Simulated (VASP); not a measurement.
Input of a VASP 6.6.1 run:

Contents of INCAR:

```
SYSTEM = MgSb
ALGO = Normal ; EDIFF = 1E-7
ENCUT = 520 ; GGA = PE
ISIF = 2 ; ISMEAR = -1
LASPH = .True. ; LCHARG = .True.
LELF = .True. ; LREAL = .False.
LVHAR = .True. ; LWAVE = .False.
NBANDS = 10 ; NELM = 60
PREC = Accurate ; SIGMA = 0.05
```

KPOINTS

```
k-points
0
Gamma
  8 8 8
  0 0 0
```

POSCAR

```
MgSb
1.0
    0.0000000000      2.9758760000      2.9758760000
    2.9758760000      0.0000000000      2.9758760000
    2.9758760000      2.9758760000      0.0000000000
Sb Mg
1 1
Direct
    0.5000000000      0.5000000000      0.5000000000
    0.0000000000      0.0000000000      0.0000000000
```

Potentials or basis: VASP PAW PBE potentials, release 64 (Sb, Mg).

Command:

```sh
$ cat potpaw_PBE.64/Sb/POTCAR potpaw_PBE.64/Mg/POTCAR > POTCAR
$ mpirun -np 1 vasp_std > vasp.out
```

Estimate the pressure.

-0.1 GPa.

What does it give for the band gap on the k mesh?

None (metal or under the smearing width).

The run has no spin-orbit coupling, so splittings on Sb are missing.

Timing: the PBE single point behind this (2 atoms in its input) took 9.4 s on one MPI rank of AMD EPYC 9R45 (Zen 5). The host was shared with other jobs.
